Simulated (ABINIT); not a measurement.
Write the native input for ABINIT 10.8.3 (patched build) that does the following.

* Task: equation of state
* Functional: SOGGA
* Potentials or basis: JTH PAW PBE v2.0
* Cutoff: 408 eV
* k mesh: 11 × 11 × 11
* Occupations: fermi-dirac, width 0.05 eV
* Spin: no spin polarisation
* Fine-grid cutoff: 816.342 eV
* Exchange and correlation inside the PAW spheres: full angular mesh (pawxcdev 0, this build's default; the released program takes 1)

Crystal: Li.

```xyz
1
Lattice="-1.7547 1.7547 1.7547 1.7547 -1.7547 1.7547 1.7547 1.7547 -1.7547" Properties=species:S:1:pos:R:3 pbc="T T T"
Li    0.0000    0.0000    0.0000
```

One way to write it, as run:

run.abi

```
# Datasets: one volume each
ndtset 7
getwfk -1
scalecart1 3*0.9795861087
scalecart2 3*0.9864848297
scalecart3 3*0.9932883884
scalecart4 3*1.0000000000
scalecart5 3*1.0066227096
scalecart6 3*1.0131594038
scalecart7 3*1.0196128224

# Pseudopotentials
pp_dirpath "./"
pseudos "Li.GGA_PBE-JTH.xml"

# Structure
acell 3*1.0 Angstrom
rprim
    -1.7546500000     1.7546500000     1.7546500000
     1.7546500000    -1.7546500000     1.7546500000
     1.7546500000     1.7546500000    -1.7546500000
ntypat 1
znucl 3
natom 1
typat 1
xred
     0.0000000000     0.0000000000     0.0000000000

# Plane-wave basis
ecut 15.0
pawecutdg 30.0

# k points
kptopt 1
ngkpt 11 11 11
nshiftk 1
shiftk 0.0 0.0 0.0

# Exchange and correlation
ixc -150130

# Bands and occupations
nband 6
occopt 3
tsmear 0.05 eV

# SCF cycle
nstep 100
tolvrs 1.0e-9

# Output
iomode 3
prtwf 1
prtden 0
prteig 0
prtebands 0
enunit 2
```

Potentials or basis: JTH PAW PBE v2.0.

Launch:

```sh
$ abinit run.abi > log 2>&1
```

It gave:

```
Equilibrium volume : 20.33 Å³/atom (rough: see the caveat)
Bulk modulus       : 13.7 GPa (rough)
```

Caveat: pressures at fixed basis lie under the slope of the energies; the minimum lies near or beyond the end of the volumes run; the PAW data sets were made with another functional, which shifts forces and pressure a little.

Run time: 36 s on 1 thread of Arm Neoverse V1, on a shared host, peak memory 0.11 GiB.
